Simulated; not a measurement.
LiHF$_{2}$: distorted cells

Computed with an electronic-structure code, DFT PBEsol, scalar-relativistic, plane waves, PAW.

Settings: cutoff 420 eV, Γ-centred mesh 9×9×9 on the computed 4-atom cell, Gaussian smearing of 0.02 eV; no spin polarisation.

Reference cell:

```yaml
crystal:
  lattice:
    - [1.46698, 0.84696, 4.36669]
    - [-1.46698, 0.84696, 4.36669]
    - [0.00000, -1.69393, 4.36669]
  atoms:
    - { symbol: Li, position: [0.00000, 0.00000, 0.00000] }
    - { symbol: H, position: [0.50000, 0.50000, 0.50000] }
    - { symbol: F, position: [0.41330, 0.41330, 0.41330] }
    - { symbol: F, position: [0.58670, 0.58670, 0.58670] }
```

Each variant moves atoms of this cell by the vectors given, if any (Å), and then applies a symmetric strain (tensor components, Cartesian axes). The reference cell isn't relaxed at this level. Energies are per atom at zero smearing, counted from the lowest variant. Pressure is positive in compression.

1. strain (xx yy zz yz xz xy, %) 5.76 5.76 2.76 0.00 0.00 0.00; moves: F3 (0.000, 0.000, 0.042); F4 (0.000, 0.000, -0.042)
2. no strain; moves: F3 (0.375, 0.000, 0.000)
3. strain (xx yy zz yz xz xy, %) -4.83 -4.83 4.17 0.00 0.00 0.00; moves: F3 (0.000, 0.000, 0.212); F4 (0.000, 0.000, -0.212)
4. strain (xx yy zz yz xz xy, %) 0.39 0.39 -8.61 0.00 0.00 0.00; moves: F3 (0.000, 0.000, 0.085); F4 (0.000, 0.000, -0.085)
5. strain (xx yy zz yz xz xy, %) -0.20 -0.72 -2.79 -1.16 -2.00 0.45; moves: Li1 (-0.033, -0.019, 0.029); H2 (0.068, 0.039, 0.035); F3 (0.083, 0.048, -0.015); F4 (-0.118, -0.068, -0.049)
6. strain (xx yy zz yz xz xy, %) 0.53 0.53 -8.48 0.00 0.00 0.00; moves: F3 (0.000, 0.000, -0.042); F4 (0.000, 0.000, 0.042)
7. strain (xx yy zz yz xz xy, %) -5.02 -5.02 3.98 0.00 0.00 0.00; moves: F3 (0.000, 0.000, -0.354); F4 (0.000, 0.000, 0.354)

| variant | ΔE (meV/atom) | P (GPa) | largest force (eV/Å) | gap on mesh (eV) | space group |
| --- | --- | --- | --- | --- | --- |
| 1 | 0.0 | -1.96 | 0.91 | 7.78 | R-3m |
| 2 | 35.1 | 1.80 | 1.51 | 7.94 | P1 |
| 3 | 396.9 | 29.76 | 10.25 | 8.36 | R-3m |
| 4 | ? | ? | ? | ? | ? |
| 5 | 12.3 | 7.80 | 1.50 | 8.45 | Cm |
| 6 | 46.3 | 15.16 | 1.28 | 8.57 | R-3m |
| 7 | ? | ? | ? | ? | ? |

Problem. Give the withheld rows.

Solution.
```tsv
variant	ΔE (meV/atom)	P (GPa)	largest force (eV/Å)	gap on mesh (eV)	space group
4	336.9	35.07	9.44	8.51	R-3m
7	798.8	12.95	6.93	3.67	R-3m
```

An odd mesh misses points on the zone edge, so a gap read on it can be too wide.

Time and hardware: 7 timed runs behind this (PBEsol single point; inputs of 4 atoms) took 2.3 to 19 s of wall time each (median 2.9 s), on one thread (processor not recorded). Launch command: `dft run input.yaml --threads 1 --pin off --max-ram 1331MiB --backend cpu --events-out ev --progress --plain --runs-dir out`. The program was a development build.
